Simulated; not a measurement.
# AlGaN₂: a line through a two-coordinate scan

One line of a two-coordinate grid on AlGaN₂ (P3m1, No. 156; 4 atoms in the cell): lattice constant c is varied, at lattice constant a (and b) = 3.320 Å.

Method: DFT PBE, scalar-relativistic, plane waves, PAW.

17 further runs of the same task are left out: 17 set aside as unsound or not needed.

### Step 1. Starting point

The structure is trigonal, space group P3m1 (No. 156). Conventional cell: a = 3.172 Å, b = 3.172 Å, c = 5.143 Å, α = 90.00°, β = 90.00°, γ = 120.00°. Around Al (site symmetry 3m) lie 4 N at 1.91 to 1.92 Å. Ga (site symmetry 3m) is surrounded by 4 N at 1.95 to 1.98 Å. Around N (site symmetry 3m) lie 3 Al at 1.92 Å and 1 Ga at 1.98 Å. N (site symmetry 3m) has 1 Al at 1.91 Å and 3 Ga at 1.95 Å as nearest neighbours.

As a file:

```xyz
4
Lattice="3.1721 0.0000 0.0000 -1.5861 2.7471 0.0000 0.0000 0.0000 5.1428" Properties=species:S:1:pos:R:3 pbc="T T T"
Al    0.0000    0.0000    5.1390
Ga    1.5861    0.9157    2.5572
N     1.5861    0.9157    0.5745
N     0.0000    0.0000    3.2306
```

It goes back to an entry of the Materials Project, which need not be the stable form.

This cell was relaxed beforehand with the same method: volume 11.20 Å³/atom, gap on the mesh 2.69 eV.

### Step 2. The scan

The energy is mapped over the lattice constants a and c of the conventional cell.

The axes are (1) lattice constant a (and b): 7 values from 2.950 to 3.394 Å; (2) lattice constant c: 7 values from 4.731 to 5.554 Å.

Nothing else is relaxed (fractional coordinates fixed). Energies count from the relaxed crystal. Points are written as (first, second).

### Step 3. Grid point (3.320 Å, 4.731 Å)

Contents of input.yaml:

```yaml
crystal:
  lattice:
    - [3.3202, 0.0, 0.0]
    - [-1.6601, 2.8753775456, 0.0]
    - [0.0, 0.0, 4.7313]
  atoms:
    - { symbol: Al, position: [0.0, 0.0, 0.9992699355] }
    - { symbol: Ga, position: [0.6666666667, 0.3333333333, 0.4972431078] }
    - { symbol: "N", position: [0.6666666667, 0.3333333333, 0.1117038913] }
    - { symbol: "N", position: [0.0, 0.0, 0.6281830753] }
basis:
  ecutwfc: 520.0
kpoints:
  mp_grid: { grid: [12, 12, 6] }
hamiltonian:
  xc: pbe
scf:
  occupations: { method: gaussian, width: 0.05 }
output:
  forces: true
  stress: true
  eigenvalues: true
```

On the command line:

```console
dft run input.yaml --threads 1 --pin off --max-ram 2048MiB --backend cpu --events-out ev --progress --plain --runs-dir out
```

The session goes on with these runs: the other points of the line.

What does the calculation give? Wanted: for each run, lattice constant c; energy; slope; pressure; largest force on an atom.

As calculated:

```
lattice constant c (Å)  step  energy (meV/atom)  slope (meV/atom per Å)  pressure (GPa)  band gap on the k-mesh (eV)  largest force on an atom (eV/Å)
                 4.731     3                151                    −547             2.6                         2.51                             2.28
                 4.869     4                 94                    −296            −4.0                         2.36                             1.40
                 5.006     5                 67                     −94            −9.3                         2.21                             0.78
                 5.143     –                 66                      67           −13.5                         2.07                             0.35
                 5.280     6                 84                     196           −16.8                         1.89                             0.16
                 5.417     7                119                     297           −19.4                         1.67                             0.10
                 5.554     8                165                     377           −21.4                         1.44                             0.11
```

Energies count from the relaxed crystal. Rows without a step come from runs not printed here or follow by symmetry. Slopes come from the forces (and the stress, where the cell changes), not from differences of energies.

The lowest point of the line is at 5.143 Å, 66 meV/atom from the zero. Energies and slopes round the minimum, fitted together, put the minimum at 5.0817 Å, with a curvature of about 1200 meV/atom per Å². The highest point computed, at 5.554 Å, lies 99 meV/atom above the lowest. This is one cut through a surface in two coordinates; the map's lowest point lies off it.

These are semilocal Kohn-Sham gaps, which aren't the measured quantity. Such gaps usually fall short of the measured ones.

Cost: 8 timed runs behind this (inputs of 4 atoms) took 11 s to 9.2 min of wall time each (median 12 s), on one thread of Arm Neoverse V1. Among them: PBE single point (6 runs), 11 to 18 s each; PBE cell relaxation, 43 s. This isn't a like-for-like benchmark. The hosts were shared with other jobs. The program was a development build.
